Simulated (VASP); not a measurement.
# WS2 (R3m) in VASP: further runs

Runs on WS2. Level: PBEsol+D4. Tasks: relaxation of cell and atoms.

Program: VASP 6.6.1. These are calculated values, not measurements. Logs are shortened: lines on timing, memory, paths and dates and some standing lists are left out, and cuts for length are marked.

## Step 1: The structure

Symmetry: R3m, No. 160, trigonal system. The conventional cell has a = 3.158 Å, b = 3.158 Å, c = 18.490 Å, α = 90.00°, β = 90.00°, γ = 120.00°. W (site symmetry 3m) has 6 S at 2.39 to 2.42 Å as nearest neighbours. Around S (site symmetry 3m) lie 3 W at 2.39 Å. Around S (site symmetry 3m) lie 3 W at 2.42 Å.

Measurements of this composition are mostly on another form, of space group No. 194.

## Step 2: Relaxation of cell and atoms, PBEsol+D4

File INCAR:

```
ALGO     = Normal         # electronic algorithm
EDIFF    = 1E-7           # SCF threshold, eV
EDIFFG   = -0.002         # ionic threshold
ENCUT    = 520            # plane-wave cutoff, eV
GGA      = PS             # functional
IBRION   = 2              # ionic algorithm
ISIF     = 3              # what is computed and relaxed
ISMEAR   = 0              # smearing method
IVDW     = 13             # dispersion correction
LASPH    = T              # aspherical terms in the spheres
LCHARG   = F              # write CHGCAR
LREAL    = F              # projectors in reciprocal space
LWAVE    = F              # write WAVECAR
NELM     = 60             # most SCF steps
NSW      = 80             # ionic steps
PREC     = Accurate       # precision mode
SIGMA    = 0.02           # smearing width, eV
```

File KPOINTS:

```
k-points
0
Gamma
  12 12 12
```

File POSCAR:

```
WS2
1.0
    1.5790000000      0.9116360800      6.1633333300
   -1.5790000000      0.9116360800      6.1633333300
    0.0000000000     -1.8232721500      6.1633333300
W S
1 2
Direct
    0.0000000000      0.0000000000      0.0000000000
    0.2497000000      0.2497000000      0.2497000000
    0.4190000000      0.4190000000      0.4190000000
```

Potentials or basis: VASP PAW PBE potentials, release 64 (W_sv, S).

Command:

```console
$ cat potpaw_PBE.64/W_sv/POTCAR potpaw_PBE.64/S/POTCAR > POTCAR
$ mpirun -np 1 vasp_std > vasp.out
```

OUTCAR:

```text
EDIFF = 1E-7
   EDIFFG = -0.002
   ENCUT = 520
   GGA = PS
   IBRION = 2
   ISIF = 3
   ISMEAR = 0
   IVDW = 13
   LASPH = T
   LREAL = F
   NELM = 60
   NSW = 80
   PREC = Accurate

 ion  position               nearest neighbor table
   1  0.000  0.000  0.000-   2 2.39   2 2.39   2 2.39   3 2.42   3 2.42   3 2.42
   2  0.250  0.250  0.250-   1 2.39   1 2.39   1 2.39
   3  0.419  0.419  0.419-   1 2.42   1 2.42   1 2.42

  LATTYP: Found a trigonal (rhomboedric) cell.
 ALAT       =     6.4273633069
 COS(alpha) =     0.8792940833

  Lattice vectors:

 A1 = (   1.5790000000,   0.9116360800,   6.1633333300)
 A2 = (  -1.5790000000,   0.9116360800,   6.1633333300)
 A3 = (   0.0000000000,  -1.8232721500,   6.1633333300)

Analysis of symmetry for initial positions (statically):
=====================================================================
 Subroutine PRICEL returns:
 Original cell was already a primitive cell.

 Routine SETGRP: Setting up the symmetry group for a
 trigonal (rhombohedral) supercell.

 Subroutine GETGRP returns: Found  6 space group operations
 (whereof  6 operations were pure point group operations)
 out of a pool of 12 trial point group operations.

The static configuration has the point symmetry C_3v.

Analysis of symmetry for dynamics (positions and initial velocities):
=====================================================================
 Subroutine PRICEL returns:
 Original cell was already a primitive cell.

 Routine SETGRP: Setting up the symmetry group for a
 trigonal (rhombohedral) supercell.

 Subroutine GETGRP returns: Found  6 space group operations
 (whereof  6 operations were pure point group operations)
 out of a pool of 12 trial point group operations.

The dynamic configuration has the point symmetry C_3v.

 Subroutine INISYM returns: Found  6 space group operations
 (whereof  6 operations are pure point group operations),
 and found     1 'primitive' translations

----------------------------------------------------------------------------------------

                                     Primitive cell

  volume of cell :      53.2317

  direct lattice vectors                    reciprocal lattice vectors
     1.579000000  0.911636080  6.163333330     0.316656111  0.182821491  0.054083288
    -1.579000000  0.911636080  6.163333330    -0.316656111  0.182821491  0.054083288
     0.000000000 -1.823272150  6.163333330     0.000000000 -0.365642982  0.054083288

  length of vectors
     6.427363307  6.427363307  6.427363306     0.369621147  0.369621147  0.369621147

  position of ions in fractional coordinates (direct lattice)
     0.000000000  0.000000000  0.000000000
     0.249700000  0.249700000  0.249700000
     0.419000000  0.419000000  0.419000000

  ion indices of the primitive-cell ions
   primitive index   ion index
                 1           1
                 2           2
                 3           3

----------------------------------------------------------------------------------------

 KPOINTS: k-points

Automatic generation of k-mesh.
 Grid dimensions read from file:
 generate k-points for:   12   12   12

 Generating k-lattice:

  Cartesian coordinates                     Fractional coordinates (reciprocal lattice)
     0.026388009  0.015235124  0.004506941     0.083333333  0.000000000  0.000000000
    -0.026388009  0.015235124  0.004506941     0.000000000  0.083333333  0.000000000
     0.000000000 -0.030470248  0.004506941     0.000000000  0.000000000  0.083333333

  Length of vectors
     0.030801762  0.030801762  0.030801762

  Shift w.r.t. Gamma in fractional coordinates (k-lattice)
     0.000000000  0.000000000  0.000000000

 Subroutine IBZKPT returns following result:
 ===========================================

 Found    189 irreducible k-points:

 Following reciprocal coordinates:
            Coordinates               Weight
  0.000000  0.000000  0.000000      1.000000
  0.083333  0.000000  0.000000      6.000000
  0.166667 -0.000000 -0.000000      6.000000
  0.250000 -0.000000  0.000000      6.000000
  0.333333 -0.000000  0.000000      6.000000
  0.416667 -0.000000  0.000000      6.000000
[... 16 lines left out ...]
  0.500000  0.166667  0.000000     12.000000
 -0.416667  0.166667 -0.000000     12.000000
 [... further k-points ...]
   k-points           NKPTS =    189   k-points in BZ     NKDIM =    189   number of bands    NBANDS=     17
   number of dos      NEDOS =    301   number of ions     NIONS =      3
   total plane-waves  NPLWV = 110592
   dimension x,y,z NGX =    48 NGY =   48 NGZ =   48
   dimension x,y,z NGXF=    96 NGYF=   96 NGZF=   96
   ions per type =               1   2
   NGX,Y,Z   is equivalent  to a cutoff of  12.42, 12.42, 12.42 a.u.
   NGXF,Y,Z  is equivalent  to a cutoff of  24.83, 24.83, 24.83 a.u.
 SYSTEM =  unknown system
   PREC   = accura    normal or accurate (medium, high low for compatibility)
   ISTART =      0    job   : 0-new  1-cont  2-samecut
   ICHARG =      2    charge: 1-file 2-atom 10-const
   ISPIN  =      1    spin polarized calculation?
   LNONCOLLINEAR =      F non collinear calculations
   LSORBIT =      F    spin-orbit coupling
   LASPH  =      T    aspherical Exc in radial PAW
   ENCUT  =  520.0 eV  38.22 Ry    6.18 a.u.  11.95 11.95 11.95*2*pi/ulx,y,z
   NELM   =     60;   NELMIN=  2; NELMDL= -5     # of ELM steps
   EDIFF  = 0.1E-06   stopping-criterion for ELM
   LREAL  =      F    real-space projection
   EDIFFG = -.2E-02   stopping-criterion for IOM
   NSW    =     80    number of steps for IOM
   IBRION =      2    ionic relax: 0-MD 1-quasi-New 2-CG
   NFREE  =      1    steps in history (QN), initial steepest desc. (CG)
   ISIF   =      3    stress and relaxation
   ISYM   =      2    0-nonsym 1-usesym 2-fastsym
   POTIM  = 0.5000    time-step for ionic-motion
   TEBEG  =    0.0;   TEEND  =   0.0 temperature during run
   PSTRESS=    0.0 pullay stress
   NELECT =      26.0000    total number of electrons
   NUPDOWN=      -1.0000    fix difference up-down
   EMIN   =  10.00;   EMAX   =-10.00  energy-range for DOS
   EFERMI =   0.00;   METHOD = LEGACY
   ISMEAR =     0;   SIGMA  =   0.02  broadening in eV -4-tet -1-fermi 0-gaus
   EFERMI_NEDOS =   21; number of points for ismear=-14 and -15
   IALGO  =     38    algorithm
   IMIX   =      4    mixing-type and parameters
     AMIX     =   0.40;   BMIX     =  1.00
     AMIX_MAG =   1.60;   BMIX_MAG =  1.00
  volume/ion in A,a.u.               =      17.74       119.74
  Fermi-wavevector in a.u.,A,eV,Ry     =   1.289266  2.436359 22.615687  1.662206
  Thomas-Fermi vector in A             =   2.421169
   LORBIT       =      0    0 simple, 1 ext, 2 COOP (PROOUT), +10 PAW based schemes
   GGA     = PS    functional components
   LHFCALC =     F    Hartree Fock is set to
   AEXX    =    0.0000 exact exchange contribution
   IVDW    =    13    specifies the selected vdW correction
   LEPSILON=     F    determine dielectric tensor
   LRPA    =     F    only Hartree local field effects (RPA)
 conjugate gradient relaxation of ions
 non-spin polarized calculation
 Gauss-broadening in eV      SIGMA  =   0.02
  energy-cutoff  :      520.00
  volume of cell :       53.23
 maximum number of plane-waves:      1450
   NGX = 23   NGY = 23   NGZ = 23

--------------------------------------- Ionic step        1  -------------------------------------------

 number of electron      26.0000001 magnetization

 Free energy of the ion-electron system (eV)
  ---------------------------------------------------
  ext. energy  EPLUGINS =         0.00000000
  ---------------------------------------------------
  free energy    TOTEN  =       -25.26331695 eV

  energy without entropy =      -25.26331695  energy(sigma->0) =      -25.26331695

------------------------ aborting loop because EDIFF is reached ----------------------------------------

  DFT-D4 for vdW energy calculation

  Edisp (eV):   -0.76773

  FORCE on cell =-STRESS in cart. coord.  units (eV):
  Direction    XX          YY          ZZ          XY          YZ          ZX
  --------------------------------------------------------------------------------------
  -------------------------------------------------------------------------------------
  Total      -1.01285    -1.01285    -0.67051     0.00000    -0.00000     0.00000
  in kB     -30.48490   -30.48490   -20.18107     0.00000    -0.00000     0.00000
  external pressure =      -27.05 kB  Pullay stress =        0.00 kB
[... 100 lines left out ...]
  FREE ENERGIE OF THE ION-ELECTRON SYSTEM (eV)
  ---------------------------------------------------
  free  energy   TOTEN  =       -26.0441731707 eV

  energy  without entropy=      -26.0441731707  energy(sigma->0) =      -26.04417317

[... ionic steps 4 to 16 ...]

--------------------------------------- Ionic step       17  -------------------------------------------

 number of electron      26.0000000 magnetization

------------------------ aborting loop because EDIFF is reached ----------------------------------------

  DFT-D4 for vdW energy calculation

  Edisp (eV):   -0.80660
[... 71 lines left out ...]
  energy  without entropy=      -26.0551622918  energy(sigma->0) =      -26.05516229

--------------------------------------- Ionic step       19  -------------------------------------------

 number of electron      26.0000000 magnetization

 Free energy of the ion-electron system (eV)
  ---------------------------------------------------
  ext. energy  EPLUGINS =         0.00000000
  ---------------------------------------------------
  free energy    TOTEN  =       -25.24867293 eV

  energy without entropy =      -25.24867293  energy(sigma->0) =      -25.24867293

 E-fermi :   8.3850     XC(G=0): -11.4330

 val. band max:        8.1355018825   @ k =   0.5000   0.5000   0.5000
 cond. band min:       8.9661963658   @ k =  -0.1667   0.1667   0.0000
 fundamental gap:      0.8306944834
 Fermi energy:         8.3850282203

 k-point     1 :       0.0000    0.0000    0.0000
  band No.  band energies     occupation
      1     -66.5195      2.00000
      2     -30.8146      2.00000
      3     -30.6008      2.00000
      4     -30.6008      2.00000
      5      -7.8082      2.00000
      6      -5.6217      2.00000
[... 9 lines left out ...]
     16      10.6383      0.00000
     17      10.6383      0.00000
[... 443 lines left out ...]
      1     -66.4969      2.00000
      2     -30.9663      2.00000
      3     -30.7572      2.00000
      4     -30.7353      2.00000
      5      -5.2030      2.00000
      6      -4.9638      2.00000
[... 9 lines left out ...]
     16      11.0338      0.00000
     17      12.3809      0.00000

 [... further k-points ...]

------------------------ aborting loop because EDIFF is reached ----------------------------------------

  DFT-D4 for vdW energy calculation

  Edisp (eV):   -0.80649

  FORCE on cell =-STRESS in cart. coord.  units (eV):
  Direction    XX          YY          ZZ          XY          YZ          ZX
  --------------------------------------------------------------------------------------
  -------------------------------------------------------------------------------------
  Total      -0.00422    -0.00422    -0.00149     0.00000    -0.00000     0.00000
  in kB      -0.13357    -0.13357    -0.04716     0.00000    -0.00000     0.00000
  external pressure =       -0.10 kB  Pullay stress =        0.00 kB
[... 18 lines left out ...]
  FREE ENERGIE OF THE ION-ELECTRON SYSTEM (eV)
  ---------------------------------------------------
  free  energy   TOTEN  =       -26.0551658447 eV

  energy  without entropy=      -26.0551658447  energy(sigma->0) =      -26.05516584

 reached required accuracy - stopping structural energy minimisation
```

Run time: 34 min. Hardware: 1 thread of Intel Xeon 6975P-C (Granite Rapids), shared host; peak memory 0.47 GiB.

Results:

| Item | Value |
| --- | --- |
| Free energy | -26.0552 eV |
| Relaxed volume | 16.89 Å³/atom |
| Relaxed cell | a = 6.234 Å, b = 6.234 Å, c = 6.234 Å, α = 29.09°, β = 29.09°, γ = 29.09° |
| Space group after relaxing (to 0.05 Å) | R3m (No. 160) |
| Energy gained by relaxing | 8.0 meV/atom |
| Ionic steps | 19 |
| Pressure after relaxing | 0.0 GPa |
| Band gap on the k mesh | 0.83 eV, indirect (least direct gap 2.00 eV) |
| Dispersion energy per atom | -0.269 eV |

Step by step:
```csv
step,energy change (eV),largest force (eV/Å),pressure (GPa),volume (Å³)
1,0.0000,0.6013,-2.71,53.23
2,0.0213,1.2113,5.34,50.96
3,-0.0131,0.2837,0.18,52.34
4,-0.0151,0.2104,-0.77,52.25
5,-0.0155,0.1344,-0.50,52.28
6,-0.0174,0.0664,-0.03,51.90
7,-0.0175,0.0955,0.19,51.74
8,-0.0191,0.0830,0.16,51.58
9,-0.0227,0.0601,0.10,51.10
10,-0.0228,0.0444,0.17,50.13
11,-0.0240,0.0379,0.14,50.63
12,-0.0240,0.0355,0.14,50.58
13,-0.0241,0.0524,-0.22,50.74
14,-0.0241,0.0210,-0.06,50.67
15,-0.0241,0.0171,-0.03,50.66
16,-0.0241,0.0166,0.07,50.66
17,-0.0241,0.0060,0.02,50.66
18,-0.0241,0.0068,-0.03,50.68
19,-0.0241,0.0001,-0.01,50.67
```

Final structure:
```
W S
1.0
     1.56579    0.90401    5.96591
    -1.56579    0.90401    5.96591
     0.00000   -1.80802    5.96591
W S
1 2
Direct
  0.00065 0.00065 0.00065
  0.24635 0.24635 0.24635
  0.42170 0.42170 0.42170
```

Levels at points of the mesh, in eV from the valence-band top:
```tsv
k point	band 10	band 11	band 12	band 13	band 14	band 15	band 16	band 17
(0.00, 0.00, 0.00)	-2.37	-2.37	-1.52	-1.37	2.13	2.13	2.50	2.50
(0.50, 0.00, 0.00)	-4.30	-2.68	-1.90	-1.82	2.33	2.49	3.60	3.70
(0.50, 0.50, 0.00)	-4.17	-3.45	-2.13	-1.69	2.26	2.68	3.13	4.43
(0.50, 0.50, 0.50)	-3.64	-2.31	-2.31	0.00	2.23	2.23	2.33	2.33
```

Caveat: the PAW data sets were made with another functional, which shifts forces and pressure a little; spin-orbit coupling is left out, which moves the levels of the heavy elements.

[end of part 1 of 2]
